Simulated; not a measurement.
Cell and atoms are relaxed with the symmetry kept. Start:

```
CELL_PARAMETERS angstrom
4.52530 0.00000 0.00000
-2.26265 3.91902 0.00000
0.00000 0.00000 4.72140
ATOMIC_POSITIONS crystal
Sr 0.00000 0.00000 0.00000
Al 0.33333 0.66667 0.45890
Al 0.66667 0.33333 0.54110
H 0.33333 0.66667 0.09760
H 0.66667 0.33333 0.90240
```

These are results of DFT PBE, scalar-relativistic, plane waves, PAW, not measurements.

Cutoff 420 eV; k points 12×12×8 on the computed 5-atom cell (Γ-centred); Gaussian smearing, width 0.10 eV; no spin polarisation.

Question: What does it relax to?

Answer: The volume goes up by 0.04 Å³/atom to 16.78 Å³/atom, and the energy falls by 0.4 meV/atom. Final structure:
```
Sr Al H
1.0
     4.53562    0.00000    0.00000
    -2.26781    3.92796    0.00000
     0.00000    0.00000    4.71023
Sr Al H
1 2 2
Direct
  0.00000 0.00000 0.00000
  0.33333 0.66667 0.46170
  0.66667 0.33333 0.53830
  0.33333 0.66667 0.09679
  0.66667 0.33333 0.90321
```

Time and hardware: a run of the PBE cell relaxation behind this (5 atoms in its input) needed 2.4 min of wall time on one thread of Intel Xeon at 2.5 GHz (Skylake/Cascade Lake), with a peak memory of 0.47 GiB. The host was shared with other jobs. The program was a development build.
